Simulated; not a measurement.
## AlAs under changes of volume

One of the cells (18.577 Å³/atom); the others are scaled copies at fixed shape and fractional positions:

```
As Al
1.0
     0.00000    2.64846    2.64846
     2.64846    0.00000    2.64846
     2.64846    2.64846    0.00000
As Al
1 1
Direct
  0.00000 0.00000 0.00000
  0.50000 0.50000 0.50000
```

Measurements of this composition are mostly on another form, of space group No. 216.

| Item | Value |
| --- | --- |
| Program | unnamed code |
| Functional | PBE0 |
| Potentials or basis | built-in PAW |
| Cutoff | 420 eV (not typed: the program's choice for these potentials) |
| k mesh | 4 × 4 × 4 |
| Occupations | fermi-dirac, width 0.05 eV |
| Spin | no spin polarisation |

```csv
volume (Å³/atom),energy over the lowest point (meV/atom),pressure (GPa)
17.462,6.08,3.5
17.834,0.59,1.3
18.206,0.00,-0.7
18.577,?,?
18.949,11.70,-4.2
19.320,23.09,-5.6
19.692,37.68,-6.9
```

Problem. What does the run at 18.577 Å³/atom give?

Solution. Energy over the lowest point 3.87 meV/atom; pressure -2.6 GPa.

Worked out: A Birch-Murnaghan fit of order 3 (a polynomial in V^(-2/3)) to the other rows has its minimum at 18.06 Å³/atom with B0 = V·E''(V) = 97 GPa and B' = 4.3. It gives 3.87 meV/atom at 18.577 Å³/atom, against the run's 3.87, and -dE/dV = -2.5 GPa, against -2.6.

Energies are extrapolated to zero smearing.

Caveats: all runs use coarse meshes; the PAW data sets come from PBE, with cores solved anew for the run's functional, which leaves a small shift of forces and pressure; the thresholds are loose for stress.

Timing: 7 timed runs behind this (PBE0 single point; inputs of 2 atoms) needed 4.5 to 5 s of wall time each (median 4.7 s), on 2 threads of Arm Neoverse V2. Launch command: `dft run input.yaml --threads 2 --pin off --max-ram 5632MiB --backend cpu --events-out ev --progress --plain --runs-dir out`. The hosts were shared, so the times are rough. The program was a development build.
